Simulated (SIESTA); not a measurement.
Runs of SIESTA 5.4.2 on SiRu. Symmetry: Pm-3m, No. 221, cubic system. Conventional cell: a = 2.916 Å, b = 2.916 Å, c = 2.916 Å, α = 90.00°, β = 90.00°, γ = 90.00°. Ru (site symmetry m-3m) is surrounded by 8 Si at 2.53 Å. Si (site symmetry m-3m) is surrounded by 8 Ru at 2.53 Å. The cell comes from a database or a generator and needn't be the stable form of this composition.

```tsv
task	level	potentials or basis	gap on the mesh (eV)	pressure (GPa)	V0 of scaled cells (Å³/atom)	B0 (GPa)
equation of state	PBEsol	PseudoDojo 0.4 standard (PBEsol files), DZP (energy shift 0.003 Ry; two zetas on semicore shells)	-	-	(b)	271
equation of state	LDA	PseudoDojo 0.4 standard (LDA files), DZP (energy shift 0.003 Ry; two zetas on semicore shells)	-	-	12.25	282
band structure	LDA	PseudoDojo 0.4 standard (LDA files), DZP (energy shift 0.003 Ry; two zetas on semicore shells)	none	-3.4	-	-
band structure	BLYP	PseudoDojo 0.4 standard (PBE files), DZP (energy shift 0.003 Ry; two zetas on semicore shells)	none	(a)	-	-
band structure	PBEsol	PseudoDojo 0.4 standard (PBEsol files), DZP (energy shift 0.003 Ry; two zetas on semicore shells)	none	1.2	-	-
```

Alike in all rows: no spin polarisation; cell as given; k mesh 9 × 9 × 9; smearing fermi-dirac 0.05 eV; grid cutoff 800 Ry; energy shift 0.003 Ry.

Problem. Fill in the values left out.

Solution. (a) 21.0; (b) 12.46.

Caveats: the basis of atomic orbitals isn't converged, which shifts pressures, moduli and gaps; the potentials were made for another functional, which shifts forces and pressure (some runs).

A k mesh can miss the band edges, and the runs leave out spin-orbit coupling on Ru.

A gap of «none» marks a metal or a gap under the smearing width.

Not every run made on this cell is shown here.

Wall times with 2 atoms in the input: BLYP band structure, 88 s; PBEsol band structure, 3.4 min; LDA band structure, 3.6 min; PBEsol equation of state, 8.8 min; LDA equation of state, 10 min. They ran on one thread of various AMD EPYC, Arm Neoverse and Intel Xeon processors. This isn't a like-for-like benchmark. The hosts were shared, so the times are rough.
